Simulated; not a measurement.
# NaCoO2 (R-3m): notebook

The runs below take NaCoO2 through single point, with PBE.

Everything below comes from runs of the program. Logs are shortened: lines on timing, memory, paths and dates and some standing lists are left out, and cuts for length are marked.

## (1) The crystal as given

Symmetry: R-3m, No. 166, trigonal system. Conventional cell: a = 2.881 Å, b = 2.881 Å, c = 15.440 Å, α = 90.00°, β = 90.00°, γ = 120.00°. Around Co (site symmetry -3m) lie 6 O at 1.93 Å. Na (site symmetry -3m) is surrounded by 6 O at 2.30 Å. O (site symmetry 3m) is surrounded by 3 Co at 1.93 Å.

The cell is a database's computed one.

## (2) Single point, PBE, collinear spin, ferromagnetic start

The input, input.yaml:

```yaml
crystal:
  lattice:
    - [1.4406845822, 0.8317796313, 5.146655142]
    - [-1.4406845822, 0.8317796313, 5.146655142]
    - [0.0, -1.6635592627, 5.146655142]
  atoms:
    - { symbol: Co, position: [0.5, 0.5, 0.5], spin: 2.0 }
    - { symbol: Na, position: [0.0, 0.0, 0.0] }
    - { symbol: O, position: [0.76940706, 0.76940706, 0.76940706] }
    - { symbol: O, position: [0.23059294, 0.23059294, 0.23059294] }
hamiltonian:
  xc: pbe
  pseudopotentials: { kind: paw }
magnetization:
  spin_polarized: true
kpoints:
  mp_grid: { grid: [11, 11, 11] }
scf:
  occupations: { method: gaussian, width: 0.022 }
output:
  forces: true
  stress: true
  eigenvalues: true
```

Potentials or basis: built-in PAW.

Run with:

```console
$ dft run input.yaml --threads 2 --pin off --max-ram 5632MiB --backend cpu --events-out ev --progress --plain --runs-dir out
```

The program printed:

```text
Warning: RAYON_NUM_THREADS=2 ignored (pool sized by the plan → 2); use --threads N
basis.fft_grid_basis auto: the FFT boxes are laid along the combinations [[1, 0, -1], [0, 1, -1], [0, 0, 1]] of the cell's own vectors, 2.881, 2.881 and 5.409 Å long. The dense box has 20×20×40 points. Along the cell's own vectors, as sized, it would have 40×40×40, 4.00 times as many. Of the 12 symmetry operations that the crystal satisfies within crystal.symmetry.tolerance (time reversal apart; of a slab, those that keep its plane) the dense box along the cell's own vectors carries 12, and the one as laid loses 8 of those. basis.fft_grid_basis: typed keeps the cell's own vectors: state it where this run's energies or levels are differenced outside the engine with another run's, or held beside a run that keeps those vectors.
Engine: dft, x86_64-unknown-linux-gnu
Pseudopotentials: kind: paw
Pseudopotential: Co, paw, valence charge 17, recommended cutoff 420 eV (normal), Co.paw
Pseudopotential: Na, paw, valence charge 9, recommended cutoff 420 eV (normal), Na.paw
Pseudopotential: O, paw, valence charge 6, recommended cutoff 420 eV (normal), O.paw
Functional definition: PBE
  parameter kappa = 0.804
  parameter beta = 0.06672455060314922
  exchange = pbe_x(kappa = kappa, mu = beta*pi^2/3)
  correlation = pbe_c(beta = beta)
Crystal: 4 atoms, lattice volume = 37.004 Å³
Basis set: ecut = 420 eV, 701 PW (Γ), FFT grids on a1−a3, a2−a3, a3, exchange–correlation on 40×40×80 points (8 copies of the dense FFT grid, shifted against one another)
Bands: 24, of which v1, the nominal top of the filled ones, is band 19 counted from 1 (18 counted from 0)
Symmetry: 12 space group operations
Space group: R-3m (ITA 166), of the structure as read, at distance tolerance 3.3e-5 Å
Magnetic group: BNS 166.97 (UNI 1327), of the structure as read, at distance tolerance 3.3e-5 Å
k-points: 146 of 1331
Non-local potential: Co, projectors of the file, l = 0: 3, l = 1: 2, l = 2: 3, l = 3: 1
Non-local potential: Na, projectors of the file, l = 0: 3, l = 1: 2, l = 2: 1
Non-local potential: O, projectors of the file, l = 0: 2, l = 1: 2, l = 2: 1
PAW form: soft (Blöchl's): semilocal exchange-correlation on the pseudo side does not see the compensation charge
PAW one-centre angular grid: Co, 590 points (default); XC on 64 Gauss nodes
PAW one-centre angular grid: Na, 110 points (default); XC on 64 Gauss nodes
PAW one-centre angular grid: O, 110 points (default); XC on 64 Gauss nodes
[... 18 lines left out ...]
SCF 1 converged in 12 iterations: F = -7747.689296 eV  dr2 = 6.34e-10
WARN: the starting moments were not kept: the SCF closed with an absolute magnetisation of 2.0e-6 μB, where they sum to 2 μB in size (1 site). That is at most 0.1 of that sum. Measured as dr2_m measures the in/out step, that magnetisation stands 1.5e-12 eV from none, at or under the dr2_threshold of 1.0e-7 eV: it is no larger than a step whose dr2_m would equal this threshold. The system may hold no moment; this SCF shows only that its start led to no more than that. To try another start: raise the starting moments (crystal.atoms[].spin, magnetization.per_species, magnetization.initial_magnetization, or on a non-collinear deck that types none of these the spinor_matrix: blocks that start its atoms; where the total moment is fixed, keep their sum and leave initial_magnetization as it is; typed ones take the place of any that the run laid by itself, positive ones on a crystal's lanthanoids without a Hubbard term where scf.initial_density.shell_occupations: [] is typed) or, if the notice of its spin-set hold's release reads "site moments contracting" or "site moments show no strong build", lengthen the hold (scf.mixing.spin_hold: { on: { confirm: 4 } }). Each may lead to a state that holds a moment. A second SCF, from the converged charge density, with the starting moments and any scf.initial_density.shell_occupations laid on it anew, would have followed, and was not run: the deck does not ask for one (magnetization.retry_lost_moments is false, the default). To let it run, set magnetization.retry_lost_moments: true and run the deck again, where that key's refused combinations let it; where memory then withholds it, that run's warning says so.
SCF converged after 12 iterations
Magnetization: 0.0000 μB (19.0000 up, 19.0000 down)
Absolute magnetization: 0.0000 μB (∫|ρ↑−ρ↓|, with the PAW one-centre terms)
Spin contamination: 0.0000 ħ² per cell (⟨S²⟩ above its minimum at these occupations)
Per-site moments (μB) at R_I (Å): [(4.150034989313761e-7, 0.7979115799089852), (1.6986548715709455e-8, 0.9481941166988078), (-4.865477430853655e-7, 0.7979115799089852), (-4.865477429213458e-7, 0.7979115799089856)]
Free energy (F): -7747.689296 eV
Harris-Foulkes:  -7747.689296 eV  (|F-HF|=6.35e-10)
Internal energy: -7747.689296 eV  (E = F + TS)
E sigma→0 (E₀):  -7747.689296 eV
Fermi energy:    11.639762 eV
--- Per-component energies (eV) ---
  E_band       = -492.745671
  E_kinetic    = 924.327054
  E_local      = -5383.449498  (includes V_loc(G=0)·N_el)
  E_nonlocal   = 666.191378
  E_hartree    = 2168.800628
  E_xc         = -346.181878
  E_vxc        = -444.543180  (∫ρ·V_xc dr)
  E_paw        = -2091.258063  (= ΣΔE_a)
  E_vpaw       = -592.875850  (= ΣTr[D̂ρ^β])
  E_aug_tail   = 0.004798  (compensation charges beyond the density's cutoff)
  E_ewald      = -3686.123714
  E_smearing   = -0.000000  (= −TS)
  E_closure    = -0.000000  (closes the sum)
  Σ components = -7747.689296   (vs F -7747.689296, Δ=0.00e0)
--- Forces (eV/Å), atoms counted from 1 ---
  atom   1  Co    -0.00000000     0.00000000     0.00000000
  atom   2  Na     0.00000000    -0.00000000    -0.00000000
  atom   3  O      0.00000000    -0.00000000     0.05523996
  atom   4  O      0.00000000     0.00000000    -0.05523996
  max |Σ_I F_I| component: 2.31e-18 eV/Å
--- Stress (GPa, compression-positive) ---
        7.309906       0.000000       0.000000
        0.000000       7.309906       0.000000
        0.000000       0.000000       4.570616
  P = ⅓ Tr σ = 6.3968 GPa (63.968 kbar)
--- Band table (eV; the first three rows and the last of 292) ---
  k-point 0 ↑: bands = ["-83.9155", "-47.2180", "-47.2180", "-47.1081", "-40.1181", "-12.1371", "-11.9207", "-11.9207", "-8.8691", "-6.9409", "4.3667", "5.8708", "5.8708", "8.6842", "8.9493", "8.9493", "9.9540", "9.9540", "10.9126", "13.1873", "13.1873", "15.1207", "19.2626", "21.3260"]
  k-point 1 ↑: bands = ["-83.9151", "-47.2227", "-47.2191", "-47.1074", "-40.1150", "-12.1248", "-11.9539", "-11.9264", "-8.7654", "-6.9493", "4.5011", "5.7368", "5.9195", "8.3334", "8.6612", "8.7737", "10.1174", "10.1969", "10.9483", "12.9632", "13.1371", "15.4952", "19.6237", "21.4826"]
  k-point 2 ↑: bands = ["-83.9139", "-47.2354", "-47.2221", "-47.1054", "-40.1068", "-12.0918", "-12.0391", "-11.9415", "-8.4819", "-6.9704", "4.8588", "5.4666", "6.0485", "7.1940", "8.1859", "8.8508", "10.2305", "10.5244", "11.0090", "12.5223", "13.0412", "16.4167", "20.3534", "21.9369"]
  k-point 145 ↓: bands = ["-83.9151", "-47.2227", "-47.2191", "-47.1074", "-40.1149", "-12.1658", "-11.9526", "-11.9264", "-8.4999", "-7.2254", "5.2143", "5.6126", "5.9419", "7.7308", "8.3221", "8.6144", "10.0948", "10.1900", "11.0946", "12.9416", "13.1776", "17.0776", "18.5582", "21.0304"]
```

Run time: 7.2 s. Hardware: 2 threads of Intel Xeon Platinum 8488C (Sapphire Rapids), shared host; peak memory 0.53 GiB.

Results:

- Free energy: -7747.6893 eV
- Pressure: 6.4 GPa
- Largest force: 0.055 eV/Å
- Band gap on the k mesh: 0.99 eV, indirect (least direct gap 1.07 eV)
- Net moment: 0.00 μB per cell
- Absolute moment: 0.00 μB per cell

Forces on the atoms (eV/Å):
```
Co   0.000  0.000  0.000
Na   0.000  0.000  0.000
O    0.000  0.000  0.055
O    0.000  0.000 -0.055
```

Stress tensor (GPa, compression positive):
```
7.31 0.00 0.00
0.00 7.31 0.00
0.00 0.00 4.57
```

Caveat: the starting moments collapsed, and a magnetic state may lie lower; odd divisions of the mesh miss points on the zone boundary, where band edges often lie, so the gap on the mesh can be too wide; the pressure holds a Pulay correction of +0.7 GPa for the finite cutoff; the starting moments weren't kept. A k mesh can miss the band edges.

## (3) Single point, PBE, collinear spin, ferromagnetic start

Edit input.yaml of step 2 so:

```diff
@@ -18,3 +18,3 @@
 scf:
-  occupations: { method: gaussian, width: 0.022 }
+  occupations: { method: gaussian, width: 0.023 }
 output:
@@ -23 +23,5 @@
   eigenvalues: true
+  write_density: true
+  write_potential: true
+  elf: true
+  volumetric_format: npy
```

Potentials or basis: built-in PAW.

Run with:

```console
$ dft run input.yaml --threads 2 --pin off --max-ram 5632MiB --backend cpu --events-out ev --progress --plain --runs-dir out
```

It took 8.8 s on 2 threads of Intel Xeon Platinum 8488C (Sapphire Rapids), shared host; peak memory 0.53 GiB.

The run converged. Its results:

| Property | Result |
| --- | --- |
| Free energy | -7747.6893 eV |
| Pressure | 6.4 GPa |
| Largest force | 0.055 eV/Å |
| Band gap on the k mesh | 0.99 eV, indirect (least direct gap 1.07 eV) |
| Net moment | 0.00 μB per cell |
| Absolute moment | 0.00 μB per cell |

Forces in eV/Å, atoms in the order of the input:
```
Co   0.000  0.000  0.000
Na   0.000  0.000  0.000
O    0.000  0.000  0.055
O    0.000  0.000 -0.055
```

Stress tensor (GPa, compression positive):
```
7.31 0.00 0.00
0.00 7.31 0.00
0.00 0.00 4.57
```

Levels at points of the mesh, in eV from the valence-band top:
Spin up:
```csv
k point,band 15,band 16,band 17,band 18,band 19,band 20,band 21,band 22,band 23,band 24
"(0.00, 0.00, 0.00)",-2.20,-2.20,-1.19,-1.19,-0.23,2.04,2.04,3.98,8.12,10.18
```
Spin down:
```csv
k point,band 17,band 18,band 19,band 20,band 21,band 22
"(0.00, 0.00, 0.00)",-1.19,-1.19,-0.23,2.04,2.04,3.98
```

Caveat: the starting moments collapsed, and a magnetic state may lie lower; odd divisions of the mesh miss points on the zone boundary, where band edges often lie, so the gap on the mesh can be too wide; the pressure holds a Pulay correction of +0.7 GPa for the finite cutoff; the starting moments weren't kept.

## (4) Single point, PBE, collinear spin, ferromagnetic start

Edit input.yaml of step 3 so:

```diff
@@ -18,3 +18,3 @@
 scf:
-  occupations: { method: gaussian, width: 0.023 }
+  occupations: { method: gaussian, width: 0.024 }
 output:
@@ -23,5 +23 @@
   eigenvalues: true
-  write_density: true
-  write_potential: true
-  elf: true
-  volumetric_format: npy
```

Run with:

```console
$ dft run input.yaml --threads 2 --pin off --max-ram 5632MiB --backend cpu --events-out ev --progress --plain --runs-dir out
```

It took 7.2 s on 2 threads of Intel Xeon Platinum 8488C (Sapphire Rapids), shared host; peak memory 0.52 GiB.

Results (log left out):

```yaml
Free_energy: -7747.6893 eV
Pressure: 6.4 GPa
Largest_force: 0.055 eV/Å
Band_gap_on_the_k_mesh: 0.99 eV, indirect (least direct gap 1.07 eV)
Net_moment: 0.00 μB per cell
Absolute_moment: 0.00 μB per cell
```

Forces in eV/Å, atoms in the order of the input:
```
Co   0.000  0.000  0.000
Na   0.000  0.000  0.000
O    0.000  0.000  0.055
O    0.000  0.000 -0.055
```

Stress tensor (GPa, compression positive):
```
7.31 0.00 0.00
0.00 7.31 0.00
0.00 0.00 4.57
```

Levels at points of the mesh, in eV from the valence-band top:
Spin up:
```csv
k point,band 15,band 16,band 17,band 18,band 19,band 20,band 21,band 22,band 23,band 24
"(0.00, 0.00, 0.00)",-2.20,-2.20,-1.19,-1.19,-0.23,2.04,2.04,3.98,8.12,10.18
```
Spin down:
```csv
k point,band 15,band 16,band 17,band 18,band 19,band 20,band 21,band 22,band 23,band 24
"(0.00, 0.00, 0.00)",-2.20,-2.20,-1.19,-1.19,-0.23,2.04,2.04,3.98,8.12,10.18
```

Caveat: the starting moments collapsed, and a magnetic state may lie lower; odd divisions of the mesh miss points on the zone boundary, where band edges often lie, so the gap on the mesh can be too wide; the pressure holds a Pulay correction of +0.7 GPa for the finite cutoff; the starting moments weren't kept. A k mesh can miss the band edges.

## (5) Single point, PBE, collinear spin, ferromagnetic start

Edit input.yaml of step 4 so:

```diff
@@ -18,3 +18,3 @@
 scf:
-  occupations: { method: gaussian, width: 0.024 }
+  occupations: { method: gaussian, width: 0.025 }
 output:
```

Run with:

```console
$ dft run input.yaml --threads 2 --pin off --max-ram 5632MiB --backend cpu --events-out ev --progress --plain --runs-dir out
```

Wall time 7.2 s (2 threads of Intel Xeon Platinum 8488C (Sapphire Rapids), shared host); peak memory 0.52 GiB.

Results (log left out):

| Property | Result |
| --- | --- |
| Free energy | -7747.6893 eV |
| Pressure | 6.4 GPa |
| Largest force | 0.055 eV/Å |
| Band gap on the k mesh | 0.99 eV, indirect (least direct gap 1.07 eV) |
| Net moment | 0.00 μB per cell |
| Absolute moment | 0.00 μB per cell |

Forces on the atoms (eV/Å):
```
Co   0.000  0.000  0.000
Na   0.000  0.000  0.000
O    0.000  0.000  0.055
O    0.000  0.000 -0.055
```

Stress tensor (GPa, compression positive):
```
7.31 0.00 0.00
0.00 7.31 0.00
0.00 0.00 4.57
```

Levels at points of the mesh, in eV from the valence-band top:
Spin up:
| k point | band 17 | band 18 | band 19 | band 20 | band 21 | band 22 |
| --- | --- | --- | --- | --- | --- | --- |
| (0.00, 0.00, 0.00) | -1.19 | -1.19 | -0.23 | 2.04 | 2.04 | 3.98 |
Spin down:
```
           k point  band 15  band 16  band 17  band 18  band 19  band 20  band 21  band 22  band 23  band 24
(0.00, 0.00, 0.00)    -2.20    -2.20    -1.19    -1.19    -0.23     2.04     2.04     3.98     8.12    10.18
```

Caveat: the starting moments collapsed, and a magnetic state may lie lower; odd divisions of the mesh miss points on the zone boundary, where band edges often lie, so the gap on the mesh can be too wide; the pressure holds a Pulay correction of +0.7 GPa for the finite cutoff; the starting moments weren't kept. A k mesh can miss the band edges.
